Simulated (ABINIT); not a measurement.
# ScS (Fm-3m) in ABINIT: a series of runs, part 2 of 2

ABINIT 10.8.3 (patched build). The steps go on from the part before.

## 3. Band structure, PBE

File run.abi:

```
ndtset 2

pp_dirpath "./"
pseudos "Sc.upf, S.upf"

acell 3*1.0
rprim
     0.0000000000     4.8811625799     4.8811625799
     4.8811625799     0.0000000000     4.8811625799
     4.8811625799     4.8811625799     0.0000000000
ntypat 2
znucl 21 16
natom 2
typat 1 2
xcart
     2.5830000000     2.5830000000     2.5830000000
     0.0000000000     0.0000000000     0.0000000000 Angstrom

ecut 1061.244064 eV

ixc 11

occopt 3
tsmear 0.05 eV

nstep 100

iomode 3
prtwf 0
prteig 0
prtebands 0
prtden1 1
prtvha1 1
prtvclmb1 1
prtpot1 1
prtelf1 1

kptopt1 1
ngkpt1 9 9 9
nshiftk1 1
shiftk1 0.0 0.0 0.0
nband1 13
tolvrs1 1.0e-10

iscf2 -2
getden2 1
nband2 17
nbdbuf2 2
tolwfr2 1.0e-12
kptopt2 -9
ndivsm2 8
prteig2 1
prtvol2 -3
kptbounds2
     0.0000000000     0.0000000000     0.0000000000
     0.5000000000     0.0000000000     0.5000000000
     0.5000000000     0.2500000000     0.7500000000
     0.3750000000     0.3750000000     0.7500000000
     0.0000000000     0.0000000000     0.0000000000
     0.5000000000     0.5000000000     0.5000000000
     0.6250000000     0.2500000000     0.6250000000
     0.5000000000     0.2500000000     0.7500000000
     0.5000000000     0.5000000000     0.5000000000
     0.3750000000     0.3750000000     0.7500000000
```

Potentials or basis: PseudoDojo NC SR PBE v0.5 standard.

Started as:

```sh
> abinit run.abi > log 2>&1
```

run.abo:

```text
.Version 10.8.3 of ABINIT
 DATASET    1 : space group Fm -3 m (#225); Bravais cF (face-center cubic)
================================================================================
 Values of the parameters that define the memory need for DATASET  1.
     intxc =       0    ionmov =       0      iscf =       7    lmnmax =       6
     lnmax =       6     mgfft =      40  mpssoang =       3    mqgrid =    3001
     natom =       2  nloc_mem =       1    nspden =       1   nspinor =       1
    nsppol =       1      nsym =      48    n1xccc =    2501    ntypat =       2
    occopt =       3   xclevel =       2
       mpw =        2730          nfft =       64000          nkpt =          35
================================================================================
================================================================================

 DATASET    2 : space group Fm -3 m (#225); Bravais cF (face-center cubic)
================================================================================
 Values of the parameters that define the memory need for DATASET  2.
     intxc =       0    ionmov =       0      iscf =      -2    lmnmax =       6
     lnmax =       6     mgfft =      40  mpssoang =       3    mqgrid =    3001
     natom =       2  nloc_mem =       1    nspden =       1   nspinor =       1
    nsppol =       1      nsym =      48    n1xccc =    2501    ntypat =       2
    occopt =       3   xclevel =       2
       mpw =        2734          nfft =       64000          nkpt =         139
================================================================================
================================================================================

--------------------------------------------------------------------------------
------------- Echo of variables that govern the present computation ------------
--------------------------------------------------------------------------------
 -outvars: echo values of preprocessed input variables --------
            acell      1.0000000000E+00  1.0000000000E+00  1.0000000000E+00 Bohr
              amu      4.49559100E+01  3.20660000E+01
             ecut      3.90000000E+01 Hartree
           getden1          0
           getden2          1
             iscf1          7
             iscf2         -2
              ixc          11
[... 1277 lines left out ...]
    1      2.58300000000000     2.58300000000000     2.58300000000000
    2      0.00000000175676     0.00000000175676     0.00000000175676
 length scales=  1.000000000000  1.000000000000  1.000000000000 bohr
              =  0.529177210544  0.529177210544  0.529177210544 angstroms
 Eigenvalues (hartree) for nkpt= 139  k points:
 kpt#   1, nband= 17, wtk=  1.00000, kpt=  0.0000  0.0000  0.0000 (reduced coord)
  -1.48636   -0.70019   -0.70019   -0.70019   -0.21132    0.25213    0.25213    0.25213
   0.35085    0.35085    0.35085    0.36944    0.36944    0.46028    0.68066    0.74040
   0.74040
 kpt#   2, nband= 17, wtk=  1.00000, kpt=  0.0217  0.0000  0.0217 (reduced coord)
  -1.48636   -0.70022   -0.70020   -0.70020   -0.21105    0.24966    0.25152    0.25152
   0.35040    0.35189    0.35189    0.36957    0.37151    0.46165    0.68041    0.73944
   0.74125
 kpt#   3, nband= 17, wtk=  1.00000, kpt=  0.0435  0.0000  0.0435 (reduced coord)
  -1.48634   -0.70032   -0.70023   -0.70023   -0.21026    0.24289    0.24978    0.24978
   0.34909    0.35493    0.35493    0.36998    0.37702    0.46581    0.67975    0.73667
   0.73912
 kpt#   4, nband= 17, wtk=  1.00000, kpt=  0.0652  0.0000  0.0652 (reduced coord)
  -1.48632   -0.70049   -0.70028   -0.70028   -0.20897    0.23318    0.24714    0.24714
   0.34697    0.35970    0.35970    0.37064    0.38444    0.47292    0.67885    0.73238
   0.73257
 kpt#   5, nband= 17, wtk=  1.00000, kpt=  0.0870  0.0000  0.0870 (reduced coord)
[... 525 lines left out ...]
   0.36545    0.43058    0.43485    0.45729    0.47119    0.55369    0.62053    0.65514
   0.70771
 kpt# 137, nband= 17, wtk=  1.00000, kpt=  0.3929  0.3929  0.7143 (reduced coord)
  -1.48555   -0.70509   -0.70399   -0.70173   -0.16185    0.13031    0.14642    0.18687
   0.35828    0.43198    0.43760    0.45385    0.46478    0.55401    0.62831    0.65141
   0.72464
 kpt# 138, nband= 17, wtk=  1.00000, kpt=  0.3839  0.3839  0.7321 (reduced coord)
  -1.48554   -0.70491   -0.70418   -0.70182   -0.16233    0.13589    0.14370    0.18827
   0.35135    0.43360    0.44023    0.45186    0.45840    0.55157    0.63727    0.64851
   0.74183
 kpt# 139, nband= 17, wtk=  1.00000, kpt=  0.3750  0.3750  0.7500 (reduced coord)
  -1.48553   -0.70494   -0.70412   -0.70190   -0.16286    0.13738    0.14531    0.18976
   0.34474    0.43535    0.44194    0.45210    0.45212    0.54718    0.64521    0.64754
   0.75725

== END DATASET(S) ==============================================================
================================================================================

 -outvars: echo values of variables after computation  --------
            acell      1.0000000000E+00  1.0000000000E+00  1.0000000000E+00 Bohr
           etotal1    -5.9536873453E+01
            fcart1    -0.0000000000E+00 -0.0000000000E+00 -0.0000000000E+00
                      -0.0000000000E+00 -0.0000000000E+00 -0.0000000000E+00
            rprim      0.0000000000E+00  4.8811625799E+00  4.8811625799E+00
                       4.8811625799E+00  0.0000000000E+00  4.8811625799E+00
                       4.8811625799E+00  4.8811625799E+00  0.0000000000E+00
           strten1    -1.0397442293E-04 -1.0397442293E-04 -1.0397442293E-04
                       0.0000000000E+00  0.0000000000E+00  0.0000000000E+00
           xangst      2.5830000000E+00  2.5830000000E+00  2.5830000000E+00
                       1.7567637289E-09  1.7567639798E-09  1.7567637289E-09
             xred      5.0000000034E-01  5.0000000034E-01  5.0000000034E-01
                       3.4006271410E-10  3.4006261695E-10  3.4006271410E-10
 Calculation completed.
```

Results:

```yaml
Free_energy: -1620.0809 eV
Pressure: 3.1 GPa
Band_gap_on_the_k_mesh: none (metal or under the smearing width)
Valence_electrons_inside_the_program's_atomic_spheres: Sc 8.51; S 4.02
```

Levels at the corners of the path, in eV from the Fermi level:
```
point  band 6  band 7  band 8  band 9  band 10  band 11
    Γ   -3.00   -3.00   -3.00   -0.32    -0.32    -0.32
    X   -6.42   -4.25   -4.25   -2.22     1.06     2.32
    W   -5.79   -5.79   -5.44    0.80     0.80     1.96
    K   -6.12   -5.91   -4.70   -0.48     1.98     2.16
    Γ   -3.00   -3.00   -3.00   -0.32    -0.32    -0.32
    L   -7.55   -5.03   -5.03    1.78     1.78     2.04
    U   -6.12   -5.91   -4.70   -0.48     1.98     2.16
    W   -5.79   -5.79   -5.44    0.80     0.80     1.96
    L   -7.55   -5.03   -5.03    1.78     1.78     2.04
    K   -6.12   -5.91   -4.70   -0.48     1.98     2.16
```

## 4. Equation of state, AM05

File run.abi:

```
ndtset 7
getwfk -1
scalecart1 3*0.9795861087
scalecart2 3*0.9864848297
scalecart3 3*0.9932883884
scalecart4 3*1.0000000000
scalecart5 3*1.0066227096
scalecart6 3*1.0131594038
scalecart7 3*1.0196128224

pp_dirpath "./"
pseudos "Sc.GGA_PBE-JTH.xml, S.GGA_PBE-JTH.xml"

acell 3.6529136316 3.6529136316 3.6529136316 Angstrom
rprim
     0.0000000000     0.7071067812     0.7071067812
     0.7071067812     0.0000000000     0.7071067812
     0.7071067812     0.7071067812     0.0000000000
ntypat 2
znucl 21 16
natom 2
typat 1 2
xred
     0.5000000000     0.5000000000     0.5000000000
     0.0000000000     0.0000000000     0.0000000000

ecut 20.0
pawecutdg 40.0

kptopt 1
ngkpt 9 9 9
nshiftk 1
shiftk 0.0 0.0 0.0

ixc -120135

nband 13
occopt 3
tsmear 0.05 eV

nstep 100
tolvrs 1.0e-9

iomode 3
prtwf 1
prtden 0
prteig 0
prtebands 0
enunit 1
```

Potentials or basis: JTH PAW PBE v2.0.

Started as:

```sh
> abinit run.abi > log 2>&1
```

Results (log left out):

| Property | Result |
| --- | --- |
| Equilibrium volume | 17.06 Å³/atom |
| Bulk modulus | 108 GPa |
| Pressure derivative of the bulk modulus | 4.2 (rough: it moves with the points fitted) |

Energy against volume, from the lowest point:
| volume (Å³/atom) | energy (meV/atom) |
| --- | --- |
| 16.199 | 15.57 |
| 16.544 | 5.03 |
| 16.889 | 0.03 |
| 17.233 | 0.00 |
| 17.578 | 4.42 |
| 17.923 | 12.77 |
| 18.267 | 24.89 |

Caveat: pressures at fixed basis lie under the slope of the energies; the PAW data sets were made with another functional, which shifts forces and pressure a little.

## 5. Band structure, r2SCAN

File run.abi:

```
# Datasets: ground state, then fixed potential
ndtset 2

# Pseudopotentials
pp_dirpath "./"
pseudos "Sc.LDA_PW-JTH.xml, S.LDA_PW-JTH.xml"

# Structure
acell 3*1.0
rprim
     0.0000000000     4.8811625799     4.8811625799
     4.8811625799     0.0000000000     4.8811625799
     4.8811625799     4.8811625799     0.0000000000
ntypat 2
znucl 21 16
natom 2
typat 1 2
xred
     0.5000000000     0.5000000000     0.5000000000
     0.0000000000     0.0000000000     0.0000000000

# Plane-wave basis
ecut 653.073270 eV
pawecutdg 46.0

# Exchange and correlation
ixc -497498
usekden 1
pawxcdev 0

# Bands and occupations
occopt 3
tsmear 0.05 eV

# SCF cycle
nstep 100

# Output
iomode 3
prtwf 0
prteig 0
prtebands 0
enunit 1
prtden1 1
prtkden1 1

# Dataset 1
kptopt1 1
ngkpt1 9 9 9
nshiftk1 1
shiftk1 0.0 0.0 0.0
nband1 13
tolvrs1 1.0e-7

# Dataset 2: bands along G-X-W-K-G-L-U-W-L-K
iscf2 -2
getden2 1
getkden2 1
nband2 17
nbdbuf2 2
tolwfr2 1.0e-12
kptopt2 -9
ndivsm2 8
prteig2 1
kptbounds2
     0.0000000000     0.0000000000     0.0000000000
     0.5000000000     0.0000000000     0.5000000000
     0.5000000000     0.2500000000     0.7500000000
     0.3750000000     0.3750000000     0.7500000000
     0.0000000000     0.0000000000     0.0000000000
     0.5000000000     0.5000000000     0.5000000000
     0.6250000000     0.2500000000     0.6250000000
     0.5000000000     0.2500000000     0.7500000000
     0.5000000000     0.5000000000     0.5000000000
     0.3750000000     0.3750000000     0.7500000000
```

Potentials or basis: JTH PAW LDA v2.0.

Started as:

```sh
> abinit run.abi > log 2>&1
```

The run converged. Its results:

* Free energy: -1414.7615 eV
* Pressure: 2.7 GPa
* Band gap on the k mesh: none (metal or under the smearing width)
* Valence electrons inside the program's atomic spheres: Sc 9.23; S 3.70

Levels at the corners of the path, in eV from the Fermi level:
| point | band 4 | band 5 | band 6 | band 7 | band 8 | band 9 | band 10 | band 11 | band 12 | band 13 |
| --- | --- | --- | --- | --- | --- | --- | --- | --- | --- | --- |
| Γ | -30.21 | -16.57 | -3.44 | -3.44 | -3.44 | -0.33 | -0.33 | -0.33 | 0.21 | 0.21 |
| X | -30.27 | -15.38 | -6.93 | -4.72 | -4.72 | -2.27 | 1.11 | 2.41 | 2.41 | 2.91 |
| W | -30.28 | -15.18 | -6.27 | -6.27 | -5.91 | 0.83 | 0.83 | 2.08 | 2.42 | 2.50 |
| K | -30.26 | -15.20 | -6.61 | -6.37 | -5.16 | -0.49 | 2.06 | 2.25 | 2.53 | 2.59 |
| Γ | -30.21 | -16.57 | -3.44 | -3.44 | -3.44 | -0.33 | -0.33 | -0.33 | 0.21 | 0.21 |
| L | -30.23 | -15.09 | -8.05 | -5.48 | -5.48 | 1.87 | 1.87 | 2.15 | 2.51 | 4.82 |
| U | -30.26 | -15.20 | -6.61 | -6.37 | -5.16 | -0.49 | 2.06 | 2.25 | 2.53 | 2.59 |
| W | -30.28 | -15.18 | -6.27 | -6.27 | -5.91 | 0.83 | 0.83 | 2.08 | 2.42 | 2.50 |
| L | -30.23 | -15.09 | -8.05 | -5.48 | -5.48 | 1.87 | 1.87 | 2.15 | 2.51 | 4.82 |
| K | -30.26 | -15.20 | -6.61 | -6.37 | -5.16 | -0.49 | 2.06 | 2.25 | 2.53 | 2.59 |

Caveat: totals of a meta-GGA on PAW files have another zero than those of a GGA; the PAW data sets were made with another functional, which shifts forces and pressure a little.

## 6. Equation of state, revPBE+D3

File run.abi:

```
# Datasets: one volume each
ndtset 7
getwfk -1
scalecart1 3*0.9795861087
scalecart2 3*0.9864848297
scalecart3 3*0.9932883884
scalecart4 3*1.0000000000
scalecart5 3*1.0066227096
scalecart6 3*1.0131594038
scalecart7 3*1.0196128224

# Pseudopotentials
pp_dirpath "./"
pseudos "Sc.GGA_PBE-JTH.xml, S.GGA_PBE-JTH.xml"

# Structure
acell 3*1.0
rprim
     0.0000000000     4.8811625799     4.8811625799
     4.8811625799     0.0000000000     4.8811625799
     4.8811625799     4.8811625799     0.0000000000
ntypat 2
znucl 21 16
natom 2
typat 1 2
xred
     0.5000000000     0.5000000000     0.5000000000
     0.0000000000     0.0000000000     0.0000000000

# Plane-wave basis
ecut 544.227725 eV
pawecutdg 40.0

# k points
kptopt 1
ngkpt 9 9 9
nshiftk 1
shiftk 0.0 0.0 0.0

# Exchange and correlation
ixc 14
vdw_xc 6

# Bands and occupations
nband 13
occopt 3
tsmear 0.00183747

# SCF cycle
nstep 100
tolvrs 1.0e-9

# Output
iomode 3
prtwf 1
prtden 0
prteig 0
prtebands 0
```

Potentials or basis: JTH PAW PBE v2.0.

Started as:

```sh
> abinit run.abi > log 2>&1
```

The run converged. Its results:

| Property | Result |
| --- | --- |
| Equilibrium volume | 17.45 Å³/atom |
| Bulk modulus | 103 GPa |
| Pressure derivative of the bulk modulus | 4.2 (rough: it moves with the points fitted) |

Energy against volume, from the lowest point:
```
volume (Å³/atom)  energy (meV/atom)
          16.199              32.57
          16.544              16.31
          16.889               5.83
          17.233               0.58
          17.578               0.00
          17.923               3.57
          18.267              11.10
```

Caveat: pressures at fixed basis lie under the slope of the energies; the PAW data sets were made with another functional, which shifts forces and pressure a little. Zero-point motion and thermal expansion aren't in these numbers.

## 7. Summary

| task | level | potentials or basis | cutoff (eV) | dispersion computed by | fine-grid cutoff | gap on the mesh (eV) | pressure (GPa) | V0 of scaled cells (Å³/atom) | B0 (GPa) |
| --- | --- | --- | --- | --- | --- | --- | --- | --- | --- |
| equation of state | revPBE+D4 | JTH PAW PBE v2.0 | 544 | dftd4 4.3.1 | 1088.46 eV | - | - | 16.93 | 108 |
| band structure | PBE | PseudoDojo NC SR PBE v0.5 standard | 1061 | - | - | none | 3.1 | - | - |
| equation of state | AM05 | JTH PAW PBE v2.0 | 544 | - | 1088.46 eV | - | - | 17.06 | 108 |
| band structure | r2SCAN | JTH PAW LDA v2.0 | 653 | - | 1251.72 eV | none | 2.7 | - | - |
| equation of state | revPBE+D3 | JTH PAW PBE v2.0 | 544 | - | 1088.46 eV | - | - | 17.45 | 103 |

Alike in all rows: no spin polarisation; cell as given; k mesh 9 × 9 × 9; smearing fermi-dirac 0.05 eV.

Caveats: the PAW data sets were made with another functional, which shifts forces and pressure a little (some runs); pressures at fixed basis lie under the slope of the energies (some runs); totals of a meta-GGA on PAW files have another zero than those of a GGA (some runs).

Absolute energies hang on the potentials; compare differences alone.
